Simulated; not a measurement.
Ca₂RuN₃: field gradients at two levels of theory

Cell: a computed structure from the Materials Project (it need not be an observed phase), atoms as given.

Space group Cmce (No. 64); a = 5.5845, b = 10.7904, c = 11.8479 Å.

| site | Wyckoff | site symmetry | x | y | z |
| --- | --- | --- | --- | --- | --- |
| Ca1 | 8f | m.. | 0.0000 | 0.4544 | 0.6437 |
| Ca5 | 8f | m.. | 0.0000 | 0.1370 | 0.5764 |
| Ru | 8f | m.. | 0.0000 | 0.2533 | 0.8431 |
| N13 | 8f | m.. | 0.0000 | 0.1547 | 0.9736 |
| N17 | 8f | m.. | 0.0000 | 0.4288 | 0.8626 |
| N21 | 8e | .2. | 0.7500 | 0.1994 | 0.7500 |

One atom of each set is listed; the run and its k-mesh use a cell of 24 atoms with edges of 6.07, 6.07, 11.85 Å.

First run. Level of theory: DFT, PBE, plane waves and PAW, scalar-relativistic, collinear spin, 420 eV cutoff, Γ-centred 7×7×3 k-points, Fermi–Dirac smearing 0.05 eV. Start moments as typed (μB): 2 on each Ru, none on the rest.

```tsv
site	V_zz (10²¹ V/m²)	η	m (μB)
Ca1	-3.39	0.13	0.00
Ca5	-2.66	0.93	0.00
Ru	5.53	0.27	0.00
N13	1.68	0.33	0.00
N17	0.91	0.71	0.00
N21	1.60	0.91	0.00
```

Second run. The same atoms and settings, except that the functional is r2SCAN and the cutoff is 500 eV.

Task: What does the second run give?

Result: 

```
site   V_zz     η  change of V_zz  m (μB)
 Ca1  -3.65  0.10           -0.26    0.01
 Ca5  -2.71  0.98           -0.05    0.00
  Ru   5.80  0.36           +0.27    0.34
 N13   2.07  0.36           +0.39    0.05
 N17   1.15  0.11           +0.24    0.15
 N21  -1.99  0.93               –    0.02
```

The largest change of V_zz along a kept axis is on N13, from 1.68 to 2.07. The whole tensor moves most on Ru, by 0.71 along its most changed direction. In per cent, |V_zz| changes by +2 to +8 on Ca, +5 on Ru (all sites that start above 2). Where |V_zz| stays above 0.1 and the axes keep their order, η moves most on N17, from 0.71 to 0.11. On N21 the largest principal value lies along another axis in the second run, so the two V_zz can't be compared directly. The absolute magnetisation of the cell goes from 0.0 to 3.5 μB.

The run finds no gap above 0.1 eV (a metal, or nearly one), so the gradients can move by 10 % or more with the k-mesh. Without spin–orbit coupling (the program notes it for Ru) the gradients can shift by some per cent, and by up to a factor of two, as the program warns. With these PAW files V_zz is typically within 2 to 3 % of all-electron values, but misses above 10 % occur on Ru.
For the first run: The largest force is 0.3 eV/Å, so the atoms aren't at the calculated equilibrium and relaxing them would move these values. Semilocal functionals make gaps too small and can close them, so the real compound need not be a metal. The start moments die out, and the run ends without spin.
For the second run: The largest force is 0.5 eV/Å, so the atoms aren't at the calculated equilibrium and relaxing them would move these values. The program didn't check the stability of this electronic state in full, so a lower one may lie near. Semilocal functionals can leave a metal where correlation in the d or f shell opens a gap in the real compound, and that would change the values at and beside Ru. The run lost most of its start moments on Ru; a state with other moments may lie lower. The magnetic order is the one that the run reached from its start moments, not necessarily the measured one (the real compound may not order at all).

Cost: of two timed runs behind this (inputs of 24 atoms), the shorter needed 7.5 min of wall time and the longer 16 min, on 2 threads of Intel Xeon at 2.5 GHz (Skylake/Cascade Lake). Launch command: `dft run input.yaml --threads 2 --pin off --max-ram 5120MiB --backend cpu --events-out ev --progress --plain --runs-dir out`. The hosts were shared, so the times are rough. The program was a development build.
